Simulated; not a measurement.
Suppose SbO2 takes space group I4/mmm (No. 139), with Sb on 2b and 2a; O on 8i.

The calculation used DFT PBE, scalar-relativistic, plane waves, PAW. Cutoff 420 eV, Γ-centred mesh, Gaussian smearing, no spin polarisation.

Energies over the elements count from the elements' standard structures at the same level (O₂ as a molecule), with no fitted energy shifts.

Task: Predict the relaxed structure.

Result:

Space group I4/mmm (No. 139). a = 5.597 Å, b = 5.597 Å, c = 6.674 Å, α = 90.00°, β = 90.00°, γ = 90.00°
```tsv
atom	site	symmetry	x	y	z
Sb	2b	4/mmm	0.0000	0.0000	0.5000
Sb	2a	4/mmm	0.0000	0.0000	0.0000
O	8i	m2m.	0.6336	0.0000	0.0000
```

Sb on its first site has 8 O at 2.90 Å and 2 Sb at 3.34 Å; around Sb on its second site lie 4 O at 2.05 Å and 2 Sb at 3.34 Å; O is surrounded by 1 O at 1.50 Å, 1 Sb at 2.05 Å, 2 Sb at 2.90 Å and 2 O at 2.90 Å. Another local minimum with the same sites may exist.

Task: And its energy and gap?

Result: The energy over the elements is +0.32 eV/atom and the gap on the 10×10×10 mesh of the 6-atom cell is 0 eV (a metal). It can't be a ground state, since the elements alone are lower.

The last run used Gaussian smearing of 0.10 eV. These runs have no spin–orbit coupling, which can matter for Sb. A structure relaxed within its symmetry needn't be a true minimum. Another cell of SbO2 relaxed alike, in C2/c (a cell as deposited in COD), lies 1.62 eV/atom lower, so this cell isn't the stable form at this level.

Wall-clock times, where recorded: PBE single point (6 atoms), 6 s; PBE cell relaxation (3 runs, 6 to 12 atoms), 72 s to 3.8 min each. They ran on one thread of Arm Neoverse V1. Launch command: `dft run input.yaml --threads 1 --pin off --max-ram 2560MiB --backend cpu --events-out ev --progress --plain --runs-dir out`. Each time covers all that its run computed. The hosts were shared, and the program was a development build.
